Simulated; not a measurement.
Wanted: the native input for a run.

| Item | Value |
| --- | --- |
| Task | projected density of states |
| Functional | LDA |
| Potentials or basis | built-in PAW |
| Cutoff | 420 eV (not typed: the program's choice for these potentials) |
| k mesh | 6 × 6 × 6 |
| Occupations | fermi-dirac, width 0.05 eV |
| Spin | collinear spin, ferromagnetic start |
| Starting moments | [2.0, 0.0] μB |

Crystal: BeCo.

```xyz
2
Lattice="2.6060 0.0000 0.0000 0.0000 2.6060 0.0000 0.0000 0.0000 2.6060" Properties=species:S:1:pos:R:3 pbc="T T T"
Co    1.3030    1.3030    1.3030
Be    0.0000    0.0000    0.0000
```

These files were run (other wordings do the same):

input.yaml

```yaml
crystal:
  lattice:
    - [2.606, 0.0, 0.0]
    - [0.0, 2.606, 0.0]
    - [0.0, 0.0, 2.606]
  atoms:
    - { symbol: Co, position: [0.5, 0.5, 0.5], spin: 2.0 }
    - { symbol: Be, position: [0.0, 0.0, 0.0] }
hamiltonian:
  xc: lda
  pseudopotentials: { kind: paw }
magnetization:
  spin_polarized: true
kpoints:
  mp_grid: { grid: [6, 6, 6] }
scf:
  occupations: { method: fermi_dirac, width: 0.05 }
  n_extra_bands: 6
output:
  forces: true
  stress: true
  eigenvalues: true
  dos: { projected: true, de: 0.05, nscf_kmesh: { grid: [9, 9, 9] } }
  write_density: true
  write_potential: true
  elf: true
  volumetric_format: npy
```

Potentials or basis: built-in PAW.

The run is started by

```bash
$ dft run input.yaml --threads 2 --pin off --max-ram 5632MiB --backend cpu --events-out ev --progress --plain --runs-dir out
```

It gave:

* Pressure: -15.8 GPa
* Band gap on the k mesh: none (metal or under the smearing width)
* Net moment: 0.32 μB per cell
* Absolute moment: 0.39 μB per cell
* Site moments: Co +0.35; Be -0.02 μB
* Density of states at the Fermi level: 2.11 states/eV per cell

Caveat: the k mesh is coarse (spacing up to 0.40 Å⁻¹), so the values aren't converged; the PAW data sets come from PBE, with cores solved anew for the run's functional, which leaves a small shift of forces and pressure; the density of states is complete only up to the lowest level of the last band computed.

It took 1.6 s on 2 threads of Arm Neoverse V1, on a shared host, peak memory 0.27 GiB.
